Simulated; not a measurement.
Take a crystal in which Mg has been replaced by Ca on all its sites, with the cell rescaled by a rough guess (in some cases also distorted within its space group) and nothing relaxed:

```xyz
4
Lattice="1.9238 1.1107 6.3641 -1.9238 1.1107 6.3641 0.0000 -2.2214 6.3641" Properties=species:S:1:pos:R:3 pbc="T T T"
Ca    0.0000    0.0000    4.2990
Ca    0.0000    0.0000   14.7933
N     0.0000    0.0000    9.5462
Cl    0.0000    0.0000    0.0000
```

The calculation used DFT PBEsol, scalar-relativistic, plane waves, PAW.

Cutoff 420 eV; k points 9×9×9 on the computed 4-atom cell (Γ-centred); Gaussian smearing, width 0.02 eV; no spin polarisation.

(1) Will this cell want to expand or contract, and how hard?

(2) Is it a metal on this mesh?

(3) What is its energy against the elements in their standard states?

An odd mesh misses points on the zone edge, so a gap read on it can be too wide.

Results:

(1) The pressure is -4.8 GPa (positive in compression), so the cell would contract.

(2) No: the gap is 2.37 eV, the least direct gap 2.40 eV.

(3) -1.593 eV/atom at this unrelaxed geometry, with the elements in the same functional.

Timing: 4 timed runs behind this took 0.71 to 21 s of wall time each, on 1 to 4 threads (processor not recorded). Of these: PBEsol single point, 21 s on one thread. Launch command of the longest: `dft run input.yaml --threads 1 --pin off --max-ram 1331MiB --backend cpu --events-out ev --progress --plain --runs-dir out`. The program was a development build.
